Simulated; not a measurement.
Set up this calculation, as the native input.

| Quantity | Value |
| --- | --- |
| Task | band structure |
| Functional | LDA |
| Potentials or basis | all-electron LAPW, scalar-relativistic |
| Cutoff | 510 eV (chosen from the basis error) |
| Basis error allowed | 0.002 eV/atom |
| k mesh | 8 × 7 × 4 |
| Occupations | fermi-dirac, width 0.05 eV |
| Spin | no spin polarisation |

Ta2O5:

```
Ta O
1.0
     3.40078    0.00000    0.00000
    -0.00806    3.86025    0.00000
    -0.69986   -0.10829    8.18171
Ta O
2 5
Direct
  0.51129 0.99623 0.53826
  0.90726 0.00856 0.98015
  0.58029 0.00034 0.77399
  0.98289 0.98619 0.43012
  0.47247 0.00858 0.10143
  0.49368 0.49348 0.54791
  0.99212 0.50661 0.95813
```

The cell comes from a database or a generator and needn't be the stable form of this composition.

These files were run (other wordings do the same):

input.yaml

```yaml
crystal:
  lattice:
    - [3.4007806779, 0.0, 0.0]
    - [-0.0080609508, 3.8602487442, 0.0]
    - [-0.6998625593, -0.108290223, 8.1817118196]
  atoms:
    - { symbol: Ta, position: [0.511287, 0.996231, 0.538261] }
    - { symbol: Ta, position: [0.907262, 0.008562, 0.980151] }
    - { symbol: O, position: [0.580289, 0.000344, 0.773994] }
    - { symbol: O, position: [0.982889, 0.986187, 0.430121] }
    - { symbol: O, position: [0.472474, 0.00858, 0.101431] }
    - { symbol: O, position: [0.493677, 0.493482, 0.54791] }
    - { symbol: O, position: [0.992122, 0.506614, 0.958132] }
kpoints:
  mp_grid: { grid: [8, 7, 4] }
  band_path:
    path: [[0.5, 0.0, 0.0], [0.0, 0.0, 0.0], [0.0, -0.5, 0.0]]
    npoints: 6
scf:
  occupations: { method: fermi_dirac, width: 0.05 }
hamiltonian:
  xc: lda
  pseudopotentials: { kind: all_electron, lapw: { basis_error: 0.002 } }
output:
  forces: true
  stress: true
  eigenvalues: true
```

Potentials or basis: all-electron LAPW, scalar-relativistic.

Command:

```bash
$ dft run input.yaml --threads 4 --pin off --max-ram 12288MiB --backend cpu --events-out ev --progress --plain --runs-dir out
```

Results of the run:

```
Pressure                : -9.3 GPa
Largest force           : 0.731 eV/Å
Band gap on the k mesh  : 2.50 eV, indirect (least direct gap 2.84 eV)
Band gap along the path : 2.50 eV, indirect (least direct gap 3.31 eV)
```

Caveat: spin-orbit coupling is left out, which moves the levels of the heavy elements.

It took 6.3 min on 4 threads of AMD EPYC 7R43 64-Core Processor (Zen 3) (shared host), peak memory 2.4 GiB.
